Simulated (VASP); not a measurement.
Runs of VASP 6.6.1 on RbIO3. It takes space group R3m (No. 160, trigonal). Conventional cell: a = 6.375 Å, b = 6.375 Å, c = 7.866 Å, α = 90.00°, β = 90.00°, γ = 120.00°. I (site symmetry 3m) has 3 O at 1.82 Å as nearest neighbours. Rb (site symmetry 3m) is surrounded by 12 O at 3.09 to 3.36 Å. Around O (site symmetry m) lie 1 I at 1.82 Å. The cell comes from a database or a generator and needn't be the stable form of this composition.

```tsv
task	level	potentials or basis	cell	cutoff (eV)	smearing	monkhorst-Pack mesh	other keys	gap on the mesh (eV)	pressure (GPa)	largest force (eV/Å)
single point	PBE	VASP PAW PBE potentials, release 54 (I, Rb_sv, O)	as given	520	gaussian 0.1 eV	-	-	2.82	(a)	0.89
single point	SCAN+D4	VASP PAW PBE potentials, release 64 (I, Rb_sv, O)	as given	520	gaussian 0.01 eV	-	-	3.05	(b)	0.39
Born charges and dielectric tensor	PBE+TS-HI	VASP PAW PBE potentials, release 64 (I, Rb_pv, O)	as given	500	fermi-dirac 0.05 eV	-	-	2.82	-	-
electrostatic potential	BLYP+D3	VASP PAW PBE potentials, release 54 (I, Rb_sv, O)	cell strained at random at fixed volume	520	gaussian 0.01 eV	-	NBANDS = 41	2.79	6.6	1.41
band structure	PBE+dDsC	VASP PAW PBE potentials, release 64 (I, Rb_sv, O)	as given	520	fermi-dirac 0.05 eV	-	EDIFF = 1e-05; NBANDS = 41	2.82	-	-
single point	PBE	VASP PAW PBE potentials, release 54 (O, I, Rb_sv)	as given	520	gaussian 0.1 eV	-	-	2.82	3.7	0.89
```

Alike in all rows: no spin polarisation; k mesh 6 × 6 × 6.

Question: Estimate the missing entries.

Answer: (a) 3.8; (b) -0.1.

Caveats: spin-orbit coupling is left out, which moves the levels of the heavy elements; the PAW data sets were made with another functional, which shifts forces and pressure a little (some runs).

A k mesh can miss the band edges, and the runs leave out spin-orbit coupling on I, Rb.

The runs don't all hold the same shells in valence.

Cost: 6 timed runs behind this (inputs of 5 atoms) took 34 s to 11 min of wall time each (median 4.1 min), on one MPI rank of Intel Xeon Platinum 8559C (Emerald Rapids). Among them: PBE single point (2 runs), 34 to 51 s each; SCAN+D4 single point, 3.8 min. Launch command of the longest: `mpirun -np 1 vasp_std > vasp.out`. This isn't a like-for-like benchmark. The hosts were shared with other jobs.
